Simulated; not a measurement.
Runs of the program on BaMn2Sb2. It takes space group I4/mmm (No. 139, tetragonal). The conventional cell has a = 4.530 Å, b = 4.530 Å, c = 12.944 Å, α = 90.00°, β = 90.00°, γ = 90.00°. Around Ba (site symmetry 4/mmm) lie 8 Sb at 3.66 Å and 8 Mn at 3.95 Å. Sb (site symmetry 4mm) is surrounded by 4 Mn at 2.70 Å. Mn (site symmetry -4m2) has 4 Sb at 2.70 Å as nearest neighbours. The cell is a database's computed one.

| spin | k mesh | gap on the mesh (eV) | pressure (GPa) | moment (μB) | largest force (eV/Å) |
| --- | --- | --- | --- | --- | --- |
| off | 8 × 8 × 8 | none | (a) | - | 1.60 |
| non-collinear, random start | 6 × 6 × 6 | none | 0.2 | 0.00 | 0.03 |
| collinear, random start | 8 × 8 × 8 | none | 0.2 | 0.00 | 0.03 |
| collinear, antiferromagnetic start | 8 × 8 × 8 | none | 0.2 | 0.00 | 0.03 |
| collinear, ferrimagnetic start | 8 × 8 × 8 | none | 0.2 | 0.00 | 0.03 |

Alike in all rows: task single point; level PBE; potentials or basis built-in PAW; cell as given; cutoff (eV) 420; smearing fermi-dirac 0.05 eV.

Q: Estimate the missing entries.

A: (a) -8.5.

Caveats: forces of over 1 eV/Å show positions far from the minimum, so gaps and moduli don't describe the material at rest (some runs); the starting moments weren't kept (some runs).

A k mesh can miss the band edges, and the runs leave out spin-orbit coupling on Ba, Sb.

A gap of «none» marks a metal or a gap under the smearing width.

Timing: 5 timed runs behind this (PBE single point; inputs of 5 atoms) took 10 s to 2.6 min of wall time each (median 58 s), on 2 threads of Arm Neoverse V2. Launch command: `dft run input.yaml --threads 2 --pin off --max-ram 5632MiB --backend cpu --events-out ev --progress --plain --runs-dir out`. The hosts were shared, so the times are rough. The program was a development build.
